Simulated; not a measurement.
**BaMoO3: strain energy, fitted**

BaMoO3, Pm-3m, a = 4.060 Å. The structure is a Materials Project entry; whether it is the stable form wasn't checked. The program: PBE, PAW, 420 eV, Γ-centred 10×10×10 mesh on 5 atoms, Gaussian smearing 0.10 eV; no spin polarisation. Series: biaxial strain in the a-b plane, c and atoms relaxed; x is the strain in per cent. y is the free energy over the unstrained cell, V0 = 13.381 Å³/atom.

```tsv
x (%)	y (meV/atom)
-6.0	?
-4.0	49.17
-2.0	11.32
0.0	0.00
2.0	8.87
4.0	35.48
6.0	79.10
```

**Question.** Fit y = c2 x² + c3 x³ to the other rows, turn c2 into a modulus, and predict the missing energy.

**Answer.** Least squares on the rows shown. y = 2.6925 x² − 0.086347 x³. In eV per unit strain² c2 is 26.92; M is the biaxial modulus (E = M V0 ε²): 26.92 × 160.2 / (13.381) = 322 GPa. With a term in x⁴ added, the coefficient of x² becomes 2.486, 8 % less, which shows how far this figure hangs on the form. At x = -6.0 the fit asked for gives 115.58 meV/atom. The run gave 116.80 meV/atom, so the fit is 1.22 meV/atom too low, within twice the rms miss on the fitted rows (1.16 meV/atom).

Spin polarisation was left out, and a magnetic state may lie lower.

Symmetry holds off the tilts and polar distortions that many cubic perovskites undergo.

Wall-clock times with 5 atoms in the input, where recorded: PBE single point, 9.2 s on one thread of Intel Xeon Platinum 8259CL (Skylake/Cascade Lake); PBE cell relaxation (6 runs), 49 s to 1.8 min each on one thread of AMD EPYC 7R43 (Zen 3). Each time covers all that its run computed. The hosts were shared, and the program was a development build.
